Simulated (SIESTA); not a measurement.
Here is a SIESTA 5.4.2 calculation.

Contents of YN.fdf:

```
SystemName                      YN
SystemLabel                     YN
NumberOfSpecies                 2
NumberOfAtoms                   2
%block ChemicalSpeciesLabel
  1  39 Y
  2   7 N
%endblock ChemicalSpeciesLabel

LatticeConstant                 1.0 Ang
%block LatticeVectors
     0.0000000000     2.6479930000     2.6479930000
     2.6479930000     0.0000000000     2.6479930000
     2.6479930000     2.6479930000     0.0000000000
%endblock LatticeVectors
AtomicCoordinatesFormat         Ang
%block AtomicCoordinatesAndAtomicSpecies
     0.0000000000     0.0000000000     0.0000000000  1
     1.3239965000     1.3239965000     1.3239965000  2
%endblock AtomicCoordinatesAndAtomicSpecies

%block kgrid.MonkhorstPack
    5   0   0  0.0
    0   5   0  0.0
    0   0   5  0.0
%endblock kgrid.MonkhorstPack
XC.Functional                   GGA
XC.Authors                      PW91
PAO.BasisSize                   DZP
PAO.EnergyShift                 0.003 Ry
Mesh.Cutoff                     800 Ry
OccupationFunction              FD
ElectronicTemperature           0.05 eV
MaxSCFIterations                120
SCF.MustConverge                false
SCF.Mixer.Method                Pulay
SCF.Mixer.Weight                0.25
SCF.Mixer.History               8
SCF.DM.Tolerance                5.0e-05
SCF.H.Tolerance                 1.0e-03 eV
WriteForces                     true
Charge.Mulliken                 end
Charge.Hirshfeld                end
Charge.Voronoi                  end
SaveRho                         true
SaveElectrostaticPotential      true
MD.TypeOfRun                    CG
MD.Steps                        40
MD.MaxForceTol                  0.01 eV/Ang
MD.MaxDispl                     0.1 Ang
WriteCoorStep                   true
AtomCoorFormatOut               Fractional
MD.VariableCell                 true
MD.MaxStressTol                 0.1 GPa
%block PAO.Basis
  Y 5
  n=4 0 2
    3.677 0.000
  n=5 0 2
    9.500 0.000
  n=4 1 2
    4.308 0.000
  n=5 1 1
    9.500
  n=4 2 2
    8.361 0.000
%endblock PAO.Basis
```

Potentials or basis: PseudoDojo 0.4 standard (PBE files), DZP (energy shift 0.003 Ry; two zetas on semicore shells).

Run with:

```bash
$ siesta < YN.fdf > YN.out 2>&1
```

Task: Predict the Voronoi charges.

Result: Y +0.49; N -0.49 e.

Task: Predict the space group after relaxing (to 0.05 Å).

Result: F-43m (No. 216).

Task: Estimate the relaxed volume.

Result: 18.66 Å³/atom.

Final structure:
```xyz
2
Lattice="0.0000 2.6522 2.6522 2.6522 0.0000 2.6522 2.6522 2.6522 0.0000" Properties=species:S:1:pos:R:3 pbc="T T T"
Y     0.0000    0.0000    0.0000
N     1.3261    1.3261    1.3261
```

Caveat: the potentials were made for another functional, which shifts forces and pressure; the basis of atomic orbitals isn't converged, which shifts pressures, moduli and gaps.

The PW91 cell relaxation behind this (2 atoms in its input) took 3.3 min on one thread of AMD EPYC 7R43 (Zen 3). The host was shared, so the time is rough.
